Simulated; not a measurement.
# GePt3 (C2/m)

The calculation used DFT r2SCAN, scalar-relativistic, plane waves, PAW.

Cutoff 500 eV; k points 8×8×10 on the computed 8-atom cell (Γ-centred); Gaussian smearing, width 0.10 eV; no spin polarisation.

The structure is relaxed at this level of theory with its symmetry kept. Whether it is the stable form of this composition wasn't checked.

```
CELL_PARAMETERS angstrom
3.96305 -3.94609 0.06942
3.96305 3.94609 0.06942
-3.88411 0.00000 3.86315
ATOMIC_POSITIONS crystal
Ge 0.27730 0.27730 0.49769
Ge 0.72270 0.72270 0.50231
Pt 0.26759 0.73241 0.50000
Pt 0.73241 0.26759 0.50000
Pt 0.72114 0.72114 0.05665
Pt 0.27886 0.27886 0.94335
Pt 0.80525 0.19475 0.00000
Pt 0.19475 0.80525 0.00000
```

Q: Formation energy from the elements' standard states (uncorrected)?

A: -0.316 eV/atom.

Q: Density of states at the Fermi level?

A: 1.01 states/eV per cell.

Q: Löwdin character within 0.5 eV of the Fermi level?

A: Pt 5d 80 %, Ge 4p 9 %.

Q: Bader charges (e)?

A: Ge (2 in the cell) 0.92, Pt (2 in the cell) -0.33, Pt (2 in the cell) -0.29, Pt (2 in the cell) -0.29.

Spin-orbit coupling is left out, which matters for the bands of heavy elements.

Cost: 1 run of about 7.9 core-minutes, on Oxide Virtual Turin-like Processor (Zen 5) (shared hosts).